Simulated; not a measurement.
Computed with DFT PBE, scalar-relativistic, plane waves, PAW. Settings: cutoff 420 eV, Γ-centred meshes no coarser than 0.19 Å⁻¹ for metals and 0.3 Å⁻¹ for insulators (2π included), Gaussian smearing.

Temperature and zero-point effects are left out. The comparison covers the computed candidates alone. The k mesh leaves about 4 meV/atom of noise in metals. No run is spin-polarised.

5 distinct structures were compared, and only named types are asked about.

Which is lower for Be₃P₂, the A-type sesquioxide or the corundum structure, and by how much?

The A-type sesquioxide structure, by 40 meV/atom. It takes 12.1 Å³/atom against 12.4.

Timing: 7 of the runs behind this (PBE cell relaxation) took 17 s to 2.8 min of wall time each (median 1.7 min), on one thread of various Arm Neoverse and Intel Xeon processors (where recorded). Some shared hosts; development build.
